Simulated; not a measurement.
## TiAl3: the effect of functional

TiAl3:

```
Ti Al
1.0
    -1.93626    1.93626    4.33700
     1.93626   -1.93626    4.33700
     1.93626    1.93626   -4.33700
Ti Al
1 3
Cartesian
  0.0000 0.0000 0.0000
  1.9363 0.0000 2.1685
  0.0000 1.9363 2.1685
  0.0000 0.0000 4.3370
```

The cell comes from a database or a generator and needn't be the stable form of this composition.

The cell isn't the ideal one: volume scaled by 1.04.

Alike in all runs:

```yaml
Program: an electronic-structure code
Task: single point
Potentials_or_basis: all-electron LAPW, scalar-relativistic
Cutoff: 190 eV (chosen from the basis error)
Basis_error_allowed: 0.002 eV/atom
k_mesh: 10 × 10 × 10
Occupations: fermi-dirac, width 0.05 eV
Spin: no spin polarisation
```

**Question.** One run gave: pressure -7.2 GPa. Which functional did it use?
A. r2SCAN
B. PBEsol
C. LDA

**Answer.** C.

```csv
functional,pressure (GPa)
LDA,-7.2
PBEsol,-4.5
r2SCAN,-4.0
```

Wall time of the runs with 4 atoms in the input: PBEsol single point, 15 s; LDA single point, 16 s; r2SCAN single point, 17 s. They ran on 2 threads of Arm Neoverse V2. The times give a sense of scale, and aren't a controlled comparison. The hosts were shared, and the program was a development build.
